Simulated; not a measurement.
A calculation with the unnamed code. Plane-wave DFT: natural occupations of the f shells on orthogonalised atomic orbitals at the end of the run, rising, by spin; atoms or cell relaxed as the task says.

```
cell
1.0
     6.9578    0.0000    0.0000
     0.0000    6.9578    0.0000
     0.0000    0.0000    6.9578
Eu Si Zn
3 6 6
Direct
  0.1626 0.3897 0.1494
  0.7965 0.4595 0.7860
  0.6155 0.9202 0.6444
  0.4735 0.2884 0.4570
  0.4815 0.6740 0.9975
  0.2788 0.9939 0.3614
  0.9449 0.1218 0.3985
  0.7202 0.6218 0.2666
  0.2468 0.5946 0.7568
  0.0015 0.8204 0.1107
  0.0743 0.9249 0.7603
  0.1675 0.2506 0.6969
  0.0153 0.6922 0.4644
  0.4224 0.0533 0.0328
  0.7668 0.1420 0.0630
```

Starting moments (μB): Eu number 1 7.42, Eu number 2 7.42, Eu number 3 7.42; others 0.

cell charge: 0 e
spin: collinear
scf start: atoms
lower state search: off
functional: PBE
wave cutoff: 420 eV
k mesh: 1, 1, 1
k shift: 0, 0, 0 mesh steps
gaussian smearing: 0.05 eV
task: relax cell and atoms

Results:

```tsv
shell atom	shell element	shell spin	shell occupation 1 (e)	shell occupation 2 (e)	shell occupation 3 (e)	shell occupation 4 (e)	shell occupation 5 (e)	shell occupation 6 (e)	shell occupation 7 (e)
1	Eu	up	0.89	0.98	0.99	0.99	0.99	1	1
1	Eu	down	0	0	0	0	0	0	0.01
2	Eu	up	0.9	0.97	0.98	0.98	0.99	0.99	0.99
2	Eu	down	0	0	0	0	0.01	0.01	0.01
3	Eu	up	0.91	0.96	0.98	0.98	0.99	1	1
3	Eu	down	0	0	0	0	0	0.01	0.01
```

Caveats: 4f shell without a U, which puts 4f levels too near the Fermi level; coarse k mesh; occupations loosely converged; open f or d shells may hold a state above the lowest.

Run times: of two timed runs behind this (PBE cell relaxation; inputs of 5 to 15 atoms), the shorter took 31 s of wall time and the longer 98 s, on 8 threads of Arm Neoverse V1. Launch command: `dft run input.yaml --threads 8 --pin off --max-ram 14336MiB --backend cpu --events-out ev --progress --plain --runs-dir out`. The hosts were shared, and the program was a development build.
